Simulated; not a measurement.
What DFT gives for HgC$_{4}$F$_{6}$

```xyz
11
Lattice="5.0272 0.0000 0.0000 -1.7158 5.5565 0.0000 -2.1458 -2.3702 5.6431" Properties=species:S:1:pos:R:3 pbc="T T T"
Hg    0.0000    0.0000    0.0000
C    -0.9002   -1.1898    4.5658
C     2.0658    4.3761    1.0773
F     0.3321   -1.6936    4.2001
F     0.8335    4.8799    1.4429
C    -1.1726    0.0530    4.1601
C     2.3382    3.1333    1.4830
F    -0.3661    0.8180    3.4818
F     1.5318    2.3683    2.1613
F    -2.3262    0.6931    4.4180
F     3.4919    2.4932    1.2251
```

Level: LDA, no spin polarisation; 420 eV; 4×4×3 Γ-centred mesh; fermi-dirac occupations (width 0.1491 eV); the program, fixed geometry.

Formation energy: -0.91 eV an atom against the elements' usual phases (free molecules for gases, crystals otherwise, with no correction for O₂ or N₂), so it is bound against them; other compounds may still compete. Relaxing would lower it.
Electronic structure: The gap on the k mesh is 3.32 eV; the mesh may miss the band edges, so the true gap of this level can be smaller.
Forces: The largest is on F10 (and as large on other atoms): 1.24 eV/Å, components (0.99, -0.72, -0.16). It makes 8° with the line to a nearest neighbour, C6 at 1.34 Å, pointing towards it.
Stress: The pressure is -3.2 GPa (compression positive), so with the atoms held at these fractions the cell would first shrink; the forces are large, so a full relaxation may end otherwise. The principal stresses -8.3, -1.0, -0.2 GPa differ, so its shape would change too.

Origin: a database entry at a rescaled volume. Caveats: an odd or shifted mesh can miss the band edges, so this level's true gap may be smaller; no spin-orbit coupling, which can shift this gap by tenths of an eV.

The run behind this (11 atoms in its input) took 3.5 min of wall time on one thread (processor not recorded). The program was a development build.
